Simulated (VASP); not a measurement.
Crystal: P2Ru.

```
CELL_PARAMETERS angstrom
5.11690 0.00000 0.00000
0.00000 5.89150 0.00000
0.00000 0.00000 2.87090
ATOMIC_POSITIONS crystal
P 0.16170 0.37270 0.00000
P 0.83830 0.62730 0.00000
P 0.66170 0.12730 0.50000
P 0.33830 0.87270 0.50000
Ru 0.00000 0.00000 0.00000
Ru 0.50000 0.50000 0.50000
```

| Item | Value |
| --- | --- |
| Program | VASP 6.6.1 |
| Task | relaxation of cell and atoms |
| Functional | PBE |
| Potentials or basis | VASP PAW PBE potentials, release 64 (P, Ru_pv) |
| Cutoff | 600 eV |
| k mesh | 6 × 6 × 10 |
| Occupations | gaussian, width 0.03 eV |
| Spin | no spin polarisation |

At the start: pressure 3.5 GPa; volume 14.42 Å³/atom.

Question: Where does the relaxation end?

Answer: Over 8 steps the energy falls by 2.9 meV/atom and the volume is 14.69 Å³/atom (+1.9 %); space group Pnnm (No. 58, to 0.05 Å).

The path:
```
step  energy change (eV)  largest force (eV/Å)  pressure (GPa)  volume (Å³)
   1              0.0000                0.0289            3.52        86.55
   2              0.0244                0.1341           -5.13        90.58
   3             -0.0166                0.0451           -0.06        88.08
   4             -0.0166                0.0439            0.02        88.05
   5             -0.0176                0.0172            0.07        88.11
   6             -0.0176                0.0141            0.08        88.11
   7             -0.0176                0.0034           -0.10        88.20
   8             -0.0177                0.0050           -0.02        88.16
```

Final structure:
```
CELL_PARAMETERS angstrom
5.13692 0.00000 0.00000
0.00000 5.91989 0.00000
0.00000 0.00000 2.89895
ATOMIC_POSITIONS crystal
P 0.16212 0.37264 0.00000
P 0.83788 0.62736 0.00000
P 0.66212 0.12736 0.50000
P 0.33788 0.87264 0.50000
Ru 0.00000 0.00000 0.00000
Ru 0.50000 0.50000 0.50000
```

The PBE cell relaxation behind this (6 atoms in its input) took 4.5 min of wall time on 2 MPI ranks of Intel Xeon 6975P-C (Granite Rapids). Launch command: `mpirun -np 2 vasp_std > vasp.out`. The host was shared with other jobs.
